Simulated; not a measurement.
Space group P6_3/mmc (No. 194). a = 4.255 Å, b = 4.255 Å, c = 5.643 Å, α = 90.00°, β = 90.00°, γ = 120.00°
| atom | site | symmetry | x | y | z |
| --- | --- | --- | --- | --- | --- |
| Bi | 2c | -6m2 | 0.3333 | 0.6667 | 0.2500 |
| Pd | 2a | -3m. | 0.0000 | 0.0000 | 0.0000 |

Equation of state of this BiPd structure (not necessarily the ground state), with shape and atoms relaxed at each volume where symmetry leaves them free. It has no gap at any of these volumes. The calculation used DFT PBEsol, scalar-relativistic, plane waves, PAW.

Settings: cutoff 420 eV, Γ-centred mesh 12×12×8 on the computed 4-atom cell, Gaussian smearing of 0.10 eV; no spin polarisation.

| V (Å³/atom) | E − E(largest V) (meV/atom) | P (GPa) |
| --- | --- | --- |
| 20.786 | 6.22 | 7.59 |
| 21.450 | -16.39 | 3.45 |
| 22.113 | -23.35 | 0.00 |
| 22.777 | -17.19 | -2.90 |
| 23.440 | 0.00 | -5.32 |

Q: Fit a third-order Birch–Murnaghan equation to E(V).

A: V0 = 22.11 Å³/atom, B0 = 105 GPa, B0' = 4.8.

Spin-orbit coupling is left out, which matters for the bands of heavy elements.

Wall-clock times with 4 atoms in the input, where recorded: PBEsol fixed-volume relaxation (4 runs), 29 to 37 s each; PBEsol cell relaxation, 77 s. They ran on one thread of Arm Neoverse V2. This isn't a like-for-like benchmark. The hosts were shared with other jobs. The program was a development build.
